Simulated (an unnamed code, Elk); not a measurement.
**Band table of YS**

```
CELL_PARAMETERS angstrom
0.00000 2.76250 2.76250
2.76250 0.00000 2.76250
2.76250 2.76250 0.00000
ATOMIC_POSITIONS crystal
Y 0.50000 0.50000 0.50000
S 0.00000 0.00000 0.00000
```

Atoms are numbered in the order listed.

Structure from Materials Project entry mp-1534 (possibly hypothetical), not relaxed further.

Spin polarisation is left out, and whether a magnetic state lies lower isn't shown here.

Theory: Elk 11.2.3 with local patches, DFT, PBE, all-electron APW+lo, Dirac cores, scalar-relativistic bands with second-variational spin-orbit coupling.

Sampling and basis: a Γ-centred 9×9×9 k mesh, Fermi–Dirac smearing of 0.0272 eV, R·Kmax = 8 on the mean sphere radius, lmax = 10, no spin polarisation; Elk's stock basis has no local orbital for empty d or f shells, so empty levels can lie too high; the unnamed code's LAPW agrees with Elk's plain run of this crystal in finding no gap (where the two part, Elk's levels and gaps are left out); second-variational spin–orbit splittings of p shells run somewhat low.

Path points, in fractions of the reciprocal vectors: Γ (0.000, 0.000, 0.000), X (0.500, 0.000, 0.500), U (0.625, 0.250, 0.625), K (0.375, 0.375, 0.750), L (0.500, 0.500, 0.500), W (0.500, 0.250, 0.750). Levels in eV from the Fermi level, one of each degenerate spinor pair; bands 9 to 33, counted from the lowest band of the run. The gap is zero.

```
# k(1/Å) point b9 b11 b13 b15 b17 b19 b21 b23 b25 b27 b29 b31 b33
0.000 Γ -15.12 -3.58 -3.46 -3.46 -0.19 -0.19 -0.15 0.68 0.68 1.14 6.89 13.50 13.50
0.227 - -14.99 -4.39 -3.72 -3.64 -0.48 0.33 0.36 0.78 1.08 2.29 7.50 12.02 12.12
0.455 - -14.70 -5.56 -4.01 -3.92 -1.11 1.05 1.52 1.58 1.58 4.86 8.97 10.02 10.27
0.682 - -14.50 -6.02 -4.19 -4.09 -1.73 1.43 2.27 2.85 2.90 6.95 7.04 9.29 9.37
0.910 - -14.49 -5.82 -4.25 -4.14 -2.15 1.77 3.00 3.55 3.61 4.67 7.59 9.96 10.04
1.137 X -14.52 -5.59 -4.26 -4.14 -2.30 1.91 3.21 3.66 3.72 3.97 7.41 11.61 11.77
1.271 - -14.49 -5.57 -4.48 -4.27 -2.02 2.13 3.43 3.57 3.63 3.93 7.37 10.92 11.64
1.405 - -14.40 -5.53 -5.04 -4.50 -1.40 2.73 3.30 3.40 3.65 4.19 7.30 9.89 11.41
1.539 U -14.28 -5.62 -5.45 -4.77 -0.59 2.87 3.04 3.40 3.62 5.07 7.29 8.78 10.91
1.713 - -14.23 -5.82 -5.37 -4.94 -0.01 1.99 3.25 3.40 3.64 5.99 7.41 8.42 9.86
1.887 - -14.21 -5.90 -5.27 -5.10 0.88 0.96 3.25 3.49 3.58 6.87 7.51 8.42 8.82
2.062 - -14.23 -5.82 -5.37 -4.94 -0.01 1.99 3.25 3.40 3.64 5.99 7.41 8.42 9.86
2.236 K -14.28 -5.62 -5.45 -4.77 -0.59 2.87 3.04 3.40 3.62 5.07 7.29 8.78 10.91
2.477 - -14.13 -6.34 -5.21 -5.12 1.22 1.92 2.17 2.74 5.48 5.54 7.58 7.99 9.25
2.718 - -14.23 -6.33 -5.10 -4.80 1.00 1.25 1.95 2.80 4.02 5.70 8.15 8.26 9.13
2.959 - -14.59 -5.55 -4.68 -4.25 0.30 0.49 1.33 1.51 3.52 3.74 8.66 8.89 11.53
3.201 - -14.97 -4.31 -3.96 -3.72 -0.08 -0.01 0.32 0.91 1.56 2.02 7.56 11.60 12.31
3.442 Γ -15.12 -3.58 -3.46 -3.46 -0.19 -0.19 -0.15 0.68 0.68 1.14 6.89 13.50 13.50
3.639 - -15.02 -4.05 -3.80 -3.74 -0.07 0.01 0.04 1.12 1.13 1.67 7.35 12.20 12.78
3.836 - -14.73 -5.10 -4.34 -4.29 0.13 0.54 0.55 2.25 2.26 2.85 8.25 10.73 11.04
4.033 - -14.36 -6.12 -4.85 -4.80 0.54 1.32 1.32 3.67 3.70 3.78 8.07 9.07 9.17
4.230 - -14.03 -6.84 -5.18 -5.14 1.25 2.20 2.21 3.43 5.09 5.13 7.34 7.44 8.51
4.427 L -13.90 -7.10 -5.29 -5.26 2.03 2.57 2.68 2.71 6.15 6.16 6.18 6.29 9.15
4.628 - -13.95 -6.93 -5.28 -5.22 1.57 2.21 2.79 3.35 5.41 5.53 6.91 7.00 8.71
4.829 - -14.08 -6.48 -5.27 -5.11 1.12 1.48 3.10 3.87 4.35 5.55 7.41 7.97 8.46
5.030 - -14.21 -5.90 -5.27 -5.10 0.88 0.96 3.25 3.49 3.58 6.87 7.51 8.42 8.82
5.231 W -14.26 -5.48 -5.29 -5.23 0.80 0.83 2.82 3.32 3.72 7.52 8.23 8.35 8.39
5.420 - -14.33 -5.46 -5.21 -4.92 -0.60 2.25 2.61 3.52 3.72 5.53 7.61 9.38 10.16
5.610 - -14.46 -5.56 -4.59 -4.46 -1.76 2.23 3.32 3.65 3.70 3.95 7.37 10.60 11.41
5.800 X -14.52 -5.59 -4.26 -4.14 -2.30 1.91 3.21 3.66 3.72 3.97 7.41 11.61 11.77
```

Wall times with 2 atoms in the input: unnamed code, 10 s on one thread (processor not recorded). Time covers all that its run computed. The unnamed code was a development build.
